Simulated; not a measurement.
## Hf3N4 (Fd-3m): the band gap by level of theory

All numbers come from a plane-wave code. (Simulation; no magnetic order is allowed.)

Structure: Hf3N4 (Fd-3m) from a database structure, at its r2SCAN minimum. It is cubic, Fd-3m (No. 227); conventional cell a = 9.043 Å, 13.20 Å³ an atom. Hf is surrounded by 6 N at 2.19 Å; Hf is surrounded by 4 N at 2.08 Å; N is surrounded by 4 Hf at 2.08–2.19 Å.

On this one geometry the levels give:
```json
{"level": "PBE", "k mesh": "6×6×6", "gap (eV)": "0.90", "kind": "indirect", "edges": "X → Γ", "least direct gap (eV)": "1.05"}
{"level": "PBE+SOC", "k mesh": "6×6×6", "gap (eV)": "0.91", "kind": "indirect", "edges": "X → Γ", "least direct gap (eV)": "1.03"}
{"level": "r2SCAN", "k mesh": "6×6×6", "gap (eV)": "1.29", "kind": "indirect", "edges": "X → Γ", "least direct gap (eV)": "1.45"}
{"level": "HSE06", "k mesh": "4×4×4", "gap (eV)": "1.93", "kind": "indirect", "edges": "X → Γ", "least direct gap (eV)": "2.09"}
{"level": "PBE0", "k mesh": "4×4×4", "gap (eV)": "2.62", "kind": "indirect", "edges": "X → Γ", "least direct gap (eV)": "2.78"}
```
PBE, PBE+SOC: smearing of 0.02 eV; the others have fixed occupations.
Wave cutoffs: 420 eV, 500 eV (r2SCAN).

The HSE06 gap is indirect, 1.93 eV (X to Γ), below the direct gap of 2.09 eV at Γ. Spin-orbit coupling changes the PBE gap by +0.01 eV, to 0.91 eV.

r2SCAN covers 38 % of the step from PBE to HSE06. For gaps to 0.1 eV, spin-orbit coupling (up to 0.02 eV here) can be left out. Among these functionals the gap stays indirect.

r2SCAN (ground state on 4×4×4): ε∞: 8.00 in all directions. Born charges, averaged over directions: Hf +4.76 to +5.72, N -4.05 e. The program notes that the ground state's band table doesn't vouch for all the bands that the response reads.

Only the levels marked +SOC include spin-orbit coupling.

The meshes of the hybrids are coarse, so their gaps aren't converged to the digits shown.

Timing: 8 timed runs behind this (inputs of 14 atoms) needed 4.3 s to 2.3 min of wall time each (median 12 s), on one NVIDIA H100 GPU, with 2 threads of AMD EPYC 7R13 (Zen 3). Of these: r2SCAN single point, 4.3 s; r2SCAN relaxation, 9.4 s; PBE band structure, 11 s; PBE relaxation, 12 s; HSE06 single point, 2.2 min; PBE0 single point, 2.3 min. Each time covers all that its run computed. The hosts were shared with other jobs. The program was a development build.
